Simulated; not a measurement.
# La: the effect of functional

La:

```
CELL_PARAMETERS angstrom
3.77000 0.00000 0.00000
-1.88500 3.26492 0.00000
0.00000 0.00000 12.15900
ATOMIC_POSITIONS crystal
La 0.66667 0.33333 0.25000
La 0.33333 0.66667 0.75000
La 0.00000 0.00000 0.50000
La 0.00000 0.00000 0.00000
```

Alike in all runs:

- Program: an electronic-structure code
- Task: band structure
- Potentials or basis: all-electron LAPW, scalar-relativistic
- Cutoff: 111 eV (chosen from the basis error)
- Basis error allowed: 0.002 eV/atom
- k mesh: 8 × 8 × 3
- Occupations: fermi-dirac, width 0.05 eV
- Spin: no spin polarisation

One run gave: pressure -2.3 GPa. Which functional did it use?
A. PBEsol
B. r2SCAN
C. LDA
D. PBE

A.

| functional | pressure (GPa) |
| --- | --- |
| PBEsol | -2.3 |
| LDA | -3.6 |
| r2SCAN | -0.1 |
| PBE | -0.2 |

Time and hardware: 4 timed runs behind this (inputs of 4 atoms) took 19 to 32 s of wall time each, on 4 threads of AMD EPYC 7R43 (Zen 3). The hosts were shared, so the times are rough. The program was a development build.
